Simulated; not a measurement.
# TiNi (Pm-3m): settings compared, part 2 of 2

Earlier steps stand in the parts before.

## (6) Relaxation of cell and atoms, revPBE+D4, collinear spin, ferromagnetic start

Input file input.yaml:

```yaml
crystal:
  lattice:
    - [2.98806613, 0.0, 0.0]
    - [0.0, 2.98806613, 0.0]
    - [0.0, 0.0, 2.98806613]
  atoms:
    - { symbol: Ni, position: [0.0, 0.0, 0.0], spin: 1.0 }
    - { symbol: Ti, position: [0.5, 0.5, 0.5], spin: 1.0 }
kpoints:
  mp_grid: { grid: [9, 9, 9] }
scf:
  occupations: { method: fermi_dirac, width: 0.05 }
hamiltonian:
  xc: revpbe
  dispersion: d4
  pseudopotentials: { kind: all_electron, lapw: { basis_error: 0.001 } }
magnetization:
  spin_polarized: true
output:
  forces: true
  stress: true
relax:
  f_tol: 0.02
  max_steps: 60
  cell: {}
```

Potentials or basis: all-electron LAPW, scalar-relativistic.

Run with:

```sh
$ dft run input.yaml --threads 2 --pin off --max-ram 6144MiB --backend cpu --events-out ev --progress --plain --runs-dir out
```

Standard output:

```text
Warning: RAYON_NUM_THREADS=2 ignored (pool sized by the plan → 2); use --threads N
The last accepted step is kept in <dir> (removed where the run ends without a failure and the disk answers)
LAPW: plane waves up to 8.848 Å⁻¹, error target 1.0e-3 eV per atom; small_component_spin mean_spin; Ti in spheres of 1.245 Å, 18 of its electrons in bands, Dirac shells []; Ni in spheres of 1.265 Å, 18 of its electrons in bands, Dirac shells [] (how accurate: hamiltonian.pseudopotentials.lapw.basis_error, Limitations)
Engine: dft, aarch64-unknown-linux-gnu
Pseudopotentials: kind: all_electron
Pseudopotential: Ni, LAPW, valence charge 18, lapw/all_electron/scalar/gaussian/Ni, Koelling and Harmon's equation, gaussian nucleus
Pseudopotential: Ti, LAPW, valence charge 18, lapw/all_electron/scalar/gaussian/Ti, Koelling and Harmon's equation, gaussian nucleus
Functional definition: revPBE
  parameter kappa = 1.245
  parameter beta = 0.06672455060314922
  exchange = pbe_x(kappa = kappa, mu = beta*pi^2/3)
  correlation = pbe_c(beta = beta)
Crystal: 2 atoms, lattice volume = 26.679 Å³
Basis set: ecut = 298.24490927221024 eV, 305 PW (Γ), exchange–correlation at level 2
Bands: 23, of which v1, the nominal top of the filled ones, is band 18 counted from 1 (17 counted from 0)
Symmetry: 48 space group operations
Space group: Pm-3m (ITA 221), of the structure as read, at distance tolerance 3.0e-5 Å
Magnetic group: BNS 221.92 (UNI 1594), of the structure as read, at distance tolerance 3.0e-5 Å
k-points: 35 of 729
Non-local potential: Ni, projectors of the file, none
Non-local potential: Ti, projectors of the file, none
Initial density: superposition of atomic densities (chi_scale 0.1, normalization cell)
Starting moments: Σ|m| = 2 μB on 2 of 2 sites
Initial wavefunctions: plane waves of lowest kinetic energy (no species holds an atomic orbital)
Functional: x = revpbe(κ = 1.245, μ = 0.2195149727645171), c = pbe(β = 0.06672455060314922)
iter 1 solved again at ethr=1.94e-3 eV; its pass at ethr=1.00e-1 eV (dr2=6.98e-1 eV) is discarded
[... 64 lines left out ...]
Absolute magnetization: 0.0000 μB (∫|ρ↑−ρ↓|)
Spin contamination: 0.0000 ħ² per cell (⟨S²⟩ above its minimum at these occupations)
Per-site moments (μB) at R_I (Å): [(1.5441685956574247e-6, 1.2674337000009772), (1.7975842609985193e-6, 1.2470476900594447)]
Free energy (F): -64624.607479 eV
Harris-Foulkes:  -64624.607479 eV  (|F-HF|=4.29e-9)
Internal energy: -64624.578164 eV  (E = F + TS)
E sigma→0 (E₀):  -64624.592821 eV
Entropy (-TS):   -0.029315 eV (-14.658 meV/atom)
Fermi energy:    16.816257 eV
--- Per-component energies (eV) ---
  E_band       = -2969.328752
  E_kinetic    = 65513.831752
  E_xc         = -2885.997576
  E_electrostatic = -127251.385781  (all electrons and nuclei)
  E_disp       = -1.026559  (pairwise vdW)
  E_smearing   = -0.029315  (= −TS)
  E_closure    = 0.000000  (closes the sum)
  E_atoms      = -64609.799773  (free atoms, spherical and without spin; not in F)
  Σ components = -64624.607479   (vs F -64624.607479, Δ=0.00e0)
  Basis errors (estimates in eV, not in F): energy 2.0e-4 per atom: plane waves 1.8e-4 (9.8e-5 summed), levels above the bands 7.8e-30, relativity 1.2e-8, radial functions 2.1e-5, core shells 1.3e-7; eigenvalues (radial functions only) 7.9e-7; not estimated: angular momenta, meshes, grids; target (lapw.basis_error) 1.0e-3; muffin-tin radii Ti 1.247 Å, Ni 1.267 Å
--- Forces (eV/Å), atoms counted from 1 ---
  atom   1  Ni    -0.00000000    -0.00000000     0.00000000
  atom   2  Ti    -0.00000000    -0.00000000    -0.00000000
  max |Σ_I F_I| component: 1.97e-30 eV/Å
--- Stress (GPa, compression-positive) ---
       -0.000007       0.000000      -0.000000
        0.000000      -0.000007      -0.000000
       -0.000000      -0.000000      -0.000007
  P = ⅓ Tr σ = -0.0000 GPa (-0.000 kbar)
--- Relaxed structure (3 steps of the walk, 3 accepted, 1 SCFs on fresh bases) ---
  F+E_penalty+E_count = -64624.60747883 eV   max|allowed force component| = 4.602e-31 eV/Å   (the final SCF, on the basis selected at the relaxed cell)
  cell:  # Å, volume = 26.8187 Å³
    - [2.993271193930411, 3.611118645726067e-35, -1.6049416203226965e-35]
    - [3.611118645726067e-35, 2.993271193930411, 0.0]
    - [-1.6049416203226965e-35, 0.0, 2.993271193930411]
  atoms:
    - { symbol: Ni, position: [4.364076997559288e-36, -2.4338121717163473e-36, 3.3569823058167305e-37] }
    - { symbol: Ti, position: [0.5, 0.5, 0.5] }
```

Run time: 38 s. Hardware: 2 threads of Arm Neoverse V1, shared host; peak memory 0.44 GiB.

What came out:

* Free energy: -64624.6075 eV
* Relaxed volume: 13.41 Å³/atom
* Relaxed cell: a = 2.993 Å, b = 2.993 Å, c = 2.993 Å, α = 90.00°, β = 90.00°, γ = 90.00°
* Space group after relaxing (to 0.05 Å): Pm-3m (No. 221)
* Energy gained by relaxing: 0.2 meV/atom
* Ionic steps: 4
* Pressure after relaxing: 0.0 GPa
* Net moment: 0.00 μB per cell
* Absolute moment: 0.00 μB per cell

Step by step:
| step | energy change (eV) | largest force (eV/Å) | volume (Å³) |
| --- | --- | --- | --- |
| 1 | 0.0000 | 0.0000 | 26.68 |
| 2 | -0.0004 | 0.0000 | 26.81 |
| 3 | -0.0004 | 0.0000 | 26.82 |
| 4 | -0.0004 | 0.0000 | 26.82 |

Final structure:
```xyz
2
Lattice="2.9933 0.0000 0.0000 0.0000 2.9933 0.0000 0.0000 0.0000 2.9933" Properties=species:S:1:pos:R:3 pbc="T T T"
Ni    0.0000    0.0000    0.0000
Ti    1.4966    1.4966    1.4966
```

Caveat: the starting moments weren't kept.

## (7) The runs side by side

```tsv
task	level	cell	cutoff (eV)	smearing	gap on the mesh (eV)	pressure (GPa)	moment (μB)	relaxed volume (Å³/atom)
single point	PBE	as given	280	gaussian 0.021 eV	none	3.8	0.35	-
single point	PBE	as given	280	gaussian 0.027 eV	none	3.8	0.35	-
single point	PBE	as given	280	gaussian 0.028 eV	none	3.8	0.35	-
relaxation of cell and atoms	PBEsol	relaxed	-	fermi-dirac 0.05 eV	-	0.0	0.00	13.10
relaxation of cell and atoms	revPBE+D4	relaxed	-	fermi-dirac 0.05 eV	-	0.0	0.00	13.41
```

Alike in all rows: potentials or basis all-electron LAPW, scalar-relativistic; spin collinear, ferromagnetic start; k mesh 9 × 9 × 9; basis error allowed 0.001 eV/atom.

Every run on the cell as given and a fine mesh finds a metal.

Caveats: the starting moments weren't kept (some runs).

Compare energies only between runs with the same functional and basis.
